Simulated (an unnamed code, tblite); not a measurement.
# TiCdO₃ with GFN1-xTB from a Python script

These are simulated results from tblite 0.8.0, not measurements. The cell began as a measured structure and was relaxed with r2SCAN in plane waves (unnamed code). All runs are without spin polarisation.

The symmetry is R-3 (No. 148, trigonal); a = 5.248 Å, c = 14.868 Å in the conventional setting, 11.82 Å³ an atom. Ti is surrounded by 6 O at 1.88–2.09 Å; Cd is surrounded by 6 O at 2.22–2.41 Å; O is surrounded by 2 Ti at 1.88–2.09 Å and 2 Cd at 2.22–2.41 Å.

tblite solves periodic systems at the zone centre alone, so the script builds a cluster of 2×2×1 conventional cells (120 atoms), which folds in a coarse mesh of k points.

The script, run.py:

```python
import json
from ase import Atoms
from ase.build import make_supercell
from ase.units import Bohr, GPa, Hartree
from tblite.interface import Calculator

atoms = Atoms(['Ti', 'Ti', 'Cd', 'Cd', 'O', 'O', 'O', 'O', 'O', 'O'],
              cell=[[2.62378744, 1.51484439, 4.95591867], [-2.62378744, 1.51484439, 4.95591867], [0.0, -3.02968877, 4.95591867]],
              scaled_positions=[[0.850573951, 0.850573951, 0.850573951], [0.149426049, 0.149426049, 0.149426049], [0.636878364, 0.636878364, 0.636878364], [0.363121636, 0.363121636, 0.363121636], [0.804367, 0.036223281, 0.436943171], [0.036223281, 0.436943171, 0.804367], [0.436943171, 0.804367, 0.036223281], [0.195633, 0.963776719, 0.563056829], [0.963776719, 0.563056829, 0.195633], [0.563056829, 0.195633, 0.963776719]],
              pbc=True)
cluster = make_supercell(atoms, [[0, 2, -2], [2, -2, 0], [-1, -1, -1]])
calc = Calculator('GFN1-xTB', cluster.numbers, cluster.positions / Bohr, lattice=cluster.cell[:] / Bohr, periodic=cluster.pbc)
calc.set('temperature', 0.02 / Hartree)
calc.set('max-iter', 150)
res = calc.singlepoint()
levels = res.get('orbital-energies') * Hartree
nv = round(res.get('orbital-occupations').sum() / 2)
cells = len(cluster) // len(atoms)
out = {'energy_per_cell': res.get('energy') * Hartree / cells, 'homo': levels[nv - 1], 'lumo': levels[nv],
       'stress': (-res.get('virial') * Hartree / cluster.get_volume() / GPa).tolist(), 'charges': res.get('charges')[:len(atoms)].tolist(), 'electrons': 2 * nv / cells}
json.dump(out, open('results.json', 'w'))
for key, value in out.items():
    print(key, value)
```

Command: `python run.py`.

Output:

```
------------------------------------------------------------
  cycle        total energy    energy error   density error
------------------------------------------------------------
      1     -300.2206485067  -2.9991182E+02   1.2852745E+00
      2     -164.4682215152   1.3575243E+02   3.0760035E+00
      3     -354.6621615212  -1.9019394E+02   7.7664232E-01
      4     -319.8338955681   3.4828266E+01   7.5945666E-01
      5     -358.5162663831  -3.8682371E+01   6.1604211E-01
      6     -388.6895941169  -3.0173328E+01   2.2308349E-01
      7     -388.7235897838  -3.3995667E-02   2.1843600E-01
      8     -389.8542024898  -1.1306127E+00   5.9448401E-02
      9     -389.9087328853  -5.4530395E-02   4.0138072E-02
     10     -389.9485575578  -3.9824672E-02   1.6374561E-02
     11     -389.9515171319  -2.9595741E-03   7.7657014E-03
     12     -389.9545845184  -3.0673866E-03   2.0853520E-03
     13     -389.9546995358  -1.1501733E-04   1.6087361E-03
     14     -389.9547512467  -5.1710977E-05   1.1648864E-03
     15     -389.9547935919  -4.2345125E-05   4.4089798E-04
     16     -389.9547976501  -4.0582402E-06   2.0119352E-04
     17     -389.9547984639  -8.1376936E-07   7.5593637E-05
     18     -389.9547986176  -1.5376730E-07   4.1609167E-05
     19     -389.9547986431  -2.5458974E-08   2.5749434E-05
     20     -389.9547986548  -1.1691043E-08   1.1008856E-05
------------------------------------------------------------

energy_per_cell -884.2675465208321
homo -18.217187786125958
lumo -17.423355301921074
stress [[-1.46571487808104, -0.0013736872288459122, 1.3466382697663955e-05], [-0.0013736872288459873, -1.4673009293960078, -7.792230484703191e-06], [1.346638269798648e-05, -7.792230484926256e-06, 2.80734810006311]]
charges [0.8014393294941328, 0.8014512054289188, 0.30735208074421605, 0.3072352980309553, -0.3695868939005842, -0.369588287757151, -0.3695779805687953, -0.36960575086668324, -0.3696042802200108, -0.3696084961872843]
electrons 48.0
```

The cycle table is in hartree for the whole cluster, and the lines after it are in eV (the energy for one cell). The printed stress is in GPa and positive in compression, and the pressure is its mean diagonal.

GFN1-xTB gives a gap of 0.79 eV. On the same cell, plane-wave PBE (unnamed code, 6×6×6 k points and the special points) gives a gap of 3.05 eV and r2SCAN a gap of 3.51 eV; on shared hosts these took about 15 and 34 core-seconds on the 10-atom cell. Semilocal gaps usually lie below measured ones. xTB was fitted to molecules, so gaps, charges and pressures of solids can be far off, and the gap also depends on the size of the cluster.

The same script was run on cells scaled at fixed shape and fractional coordinates:

| volume (Å³/atom) | energy (meV/atom) | pressure (GPa, positive in compression) | gap (eV) |
| --- | --- | --- | --- |
| 10.40 | 54.2 | 13.73 | 1.46 |
| 11.11 | 12.0 | 5.76 | 1.10 |
| 11.82 | 0.0 | -0.04 | 0.79 |
| 12.53 | 10.2 | -4.36 | 0.53 |
| 13.24 | 37.0 | -7.61 | 0.30 |

A Birch-Murnaghan fit puts the minimum at 11.81 Å³/atom, 0.1 % below the given cell, with a bulk modulus of 83.4 GPa at fixed shape.

xTB was fitted mostly to molecules, and a small cluster samples few k points, so gaps, pressures and kinks along a curve can be far from a solid's.

The runs are scalar-relativistic, without spin-orbit coupling.
